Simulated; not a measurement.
# 93Nb fingerprints of the forms of NbPO5

Computed with an electronic-structure code: DFT, PBE, plane waves and PAW, scalar-relativistic, 420 eV cutoff. Q(93Nb) = -320.0 mb, I = 9/2. The cells come from the COD, with the atoms relaxed (PBE, cell held). Calculated pressures reach 5 GPa in size in them. Spin–orbit coupling is left out.

Problem. A calculated 93Nb parameter set reads: |C_Q| = 0.832 MHz, η = 0.00. Which structure does it belong to?
A.
NbPO5
Space group P4/n:1 (No. 85); a = 6.3873, c = 4.1037 Å.

| site | Wyckoff | site symmetry | x | y | z |
| --- | --- | --- | --- | --- | --- |
| Nb | 2c | 4.. | 0.5000 | 0.0000 | 0.7844 |
| P | 2b | -4.. | 0.5000 | 0.5000 | 0.5000 |
| O5 | 2c | 4.. | 0.5000 | 0.0000 | 0.2146 |
| O7 | 8g | 1 | 0.0341 | 0.1935 | 0.2831 |
B.
NbPO5
```cif
data_NbPO5
_symmetry_space_group_name_H-M 'P4/nmm:1'
_symmetry_Int_Tables_number 129
_cell_length_a 6.4043
_cell_length_b 6.4043
_cell_length_c 4.1217
_cell_angle_alpha 90.000
_cell_angle_beta 90.000
_cell_angle_gamma 90.000
loop_
_atom_site_label
_atom_site_type_symbol
_atom_site_symmetry_multiplicity
_atom_site_Wyckoff_symbol
_atom_site_fract_x
_atom_site_fract_y
_atom_site_fract_z
Nb Nb 2 c 0.5000 0.0000 0.7877
P P 2 b 0.5000 0.5000 0.5000
O5 O 2 c 0.5000 0.0000 0.2162
O7 O 8 i 0.0000 0.1941 0.2815
```

Solution. A. NbPO5 in P4/n gives |C_Q| = 0.832 MHz, η = 0.00; there Nb has 5 O at 1.77–1.99 Å. NbPO5 in P4/nmm gives |C_Q| = 8.80 MHz, η = 0.00; there Nb has 5 O at 1.77–1.98 Å.

Cost: of two timed runs behind this (inputs of 14 atoms), the shorter needed 18 s of wall time and the longer 87 s, on one thread of Arm Neoverse V1 (where recorded). Launch command of the longer: `dft run input.yaml --threads 1 --pin off --max-ram 2560MiB --backend cpu --events-out ev --progress --plain --runs-dir out`. Some hosts were shared with other jobs. The program was a development build.
